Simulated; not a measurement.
## Sr3SnO under changes of volume

One of the cells (26.844 Å³/atom); the others are scaled copies at fixed shape and fractional positions:

```xyz
5
Lattice="5.1200 0.0000 0.0000 0.0000 5.1200 0.0000 0.0000 0.0000 5.1200" Properties=species:S:1:pos:R:3 pbc="T T T"
Sn    0.0000    0.0000    0.0000
Sr    2.5600    2.5600    0.0000
Sr    2.5600    0.0000    2.5600
Sr    0.0000    2.5600    2.5600
O     2.5600    2.5600    2.5600
```

```yaml
Program: an electronic-structure code
Functional: rPW86-PBE
Potentials_or_basis: built-in PAW
Cutoff: "420 eV (not typed: the program's choice for these potentials)"
k_mesh: 5 × 5 × 5
Occupations: fermi-dirac, width 0.05 eV
Spin: no spin polarisation
```

```tsv
volume (Å³/atom)	energy over the lowest point (meV/atom)	pressure (GPa)
25.233	62.32	6.8
25.770	42.04	5.4
26.307	26.22	4.1
26.844	14.49	2.9
27.380	?	?
27.917	1.73	0.9
28.454	0.00	0.1
```

Problem. What does the run at 27.380 Å³/atom give?

Solution. Energy over the lowest point 6.43 meV/atom; pressure 1.9 GPa.

Worked out: A Birch-Murnaghan fit of order 3 (a polynomial in V^(-2/3)) to the other rows has its minimum at 28.51 Å³/atom, just outside them, with B0 = V·E''(V) = 43 GPa and B' = 4.2. It gives 6.45 meV/atom at 27.380 Å³/atom, against the run's 6.43, and -dE/dV = 1.9 GPa, against 1.9.

Energies are extrapolated to zero smearing.

Caveats: the PAW data sets come from PBE, with cores solved anew for the run's functional, which leaves a small shift of forces and pressure.

Run times: 7 timed runs behind this (rPW86-PBE single point; inputs of 5 atoms) took 1.9 to 2.4 s of wall time each (median 2 s), on 2 threads of Arm Neoverse V1. Launch command: `dft run input.yaml --threads 2 --pin off --max-ram 5120MiB --backend cpu --events-out ev --progress --plain --runs-dir out`. The hosts were shared with other jobs. The program was a development build.
